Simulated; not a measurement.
Ga₂Pt, DFT, PBEsol, PAW with the program's default frozen-core files, scalar-relativistic, run on 1 thread of Arm Neoverse V1 on a shared host.

The cell is COD entry 9009033, as deposited and not checked against the literature; nothing was relaxed. The listed cell was then made from it by scaling, straining or moving an atom.

Command: `dft run input.yaml --threads 1 --pin off --max-ram 4096MiB --backend cpu --events-out ev --progress --plain --runs-dir out`

```yaml
crystal:
  lattice:
    - [0.0, 2.925945, 2.9555]
    - [2.925945, 0.0, 2.9555]
    - [2.925945, 2.925945, 0.0]
  atoms:
    - { symbol: Ga, position: [0.25, 0.25, 0.25] }
    - { symbol: Ga, position: [0.75, 0.75, 0.75] }
    - { symbol: Pt, position: [0.0, 0.0, 0.0] }
kpoints:
  mp_grid: { grid: [12, 12, 12] }
scf:
  occupations: { method: fermi_dirac, width: 0.05 }
hamiltonian:
  xc: pbesol
  pseudopotentials: { kind: paw }
output:
  forces: true
  stress: true
  eigenvalues: true
  efg: { contact_densities: true }
```

(1) How large is the problem that the program sets up?

(2) About how long does it take, and how much memory does it use?

(3) And the same cell and mesh by all-electron PAW (datasets made for this crystal), asked for forces, stress, eigenvalues, efg, on the same hardware?

## Answers

(1) 163 irreducible k-points, 949 plane waves at Γ, 27 bands.

(2) 13 s of wall time for 6 SCF iterations, with a peak of 0.51 GiB. Times on shared machines scatter by tens of per cent.

(3) 86 s, peak memory 1.2 GiB.
